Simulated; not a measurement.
## Ti₆Ge₅ at a changed volume — field gradients at the nuclei

The cell is a refined structure from the COD, relaxed with PBE at fixed cell and then changed (volume scaled by 1.02, ions relaxed).

Space group Ibam (No. 72); a = 8.0067, b = 17.0270, c = 5.2677 Å.

| site | Wyckoff | site symmetry | x | y | z |
| --- | --- | --- | --- | --- | --- |
| Ti1 | 8j | ..m | 0.1127 | 0.1415 | 0.0000 |
| Ti5 | 8j | ..m | 0.2420 | 0.4372 | 0.0000 |
| Ti9 | 8g | .2. | 0.5000 | 0.8084 | 0.2500 |
| Ge13 | 8j | ..m | 0.2995 | 0.2892 | 0.0000 |
| Ge17 | 8j | ..m | 0.4025 | 0.0682 | 0.0000 |
| Ge21 | 4a | 222 | 0.0000 | 0.0000 | 0.7500 |

One atom of each set is listed; the run and its k-mesh use a cell of 22 atoms with edges of 9.77, 9.77, 9.77 Å.

Level of theory: DFT, PBE, plane waves and PAW, scalar-relativistic, 420 eV cutoff, Γ-centred 8×8×8 k-points, Fermi–Dirac smearing 0.05 eV.

V_zz is the principal component of the electric field gradient with the largest magnitude, η = (V_xx − V_yy)/V_zz and C_Q = eQV_zz/h. ν_Q = 3|C_Q|/[2I(2I − 1)].

49Ti: I = 7/2, Q = 247.0 mb; ⁷³Ge: I = 9/2, Q = -196.0 mb. Q values from Pyykkö, Mol. Phys. 116, 1328 (2018).

| site | atoms | first shell | C_Q (MHz) | η | ν_Q (MHz) |
| --- | --- | --- | --- | --- | --- |
| Ti1 | 4 | 7 Ge at 2.63–2.97 Å; also 7 Ti at 3.18–3.26 Å | 12.2 | 0.54 | 0.871 |
| Ti5 | 4 | 7 Ge at 2.51–2.88 Å; also 4 Ti at 3.18–3.21 Å | -14.6 | 0.65 | 1.05 |
| Ti9 | 4 | 6 Ge at 2.60–2.76 Å, 2 Ti at 2.63 Å | -18.5 | 0.89 | 1.32 |
| Ge13 | 4 | 9 Ti at 2.56–2.97 Å, 2 Ge at 3.06 Å | 52.1 | 0.57 | 2.17 |
| Ge17 | 4 | 7 Ti at 2.51–2.88 Å, 3 Ge at 2.80–3.06 Å; also 2 Ge at 3.51 Å | 52.2 | 0.13 | 2.18 |
| Ge21 | 2 | 2 Ge at 2.63 Å, 8 Ti at 2.67–2.89 Å | 46.7 | 0.91 | 1.94 |

At Ge17 V_zz points along its shortest bond, to Ti (within 11°).

The run finds no gap above 0.1 eV (a metal, or nearly one), so the gradients can move by 10 % or more with the k-mesh.

The relaxation (2 steps) took 3.5 min of wall time (14 min of CPU time) and 4.9 GiB at its peak, on 4 threads of Arm Neoverse V2 (aarch64; 8 cores open to the job, memory cap 8.0 GiB, no GPU), a shared host with a load of 0.5 a core.
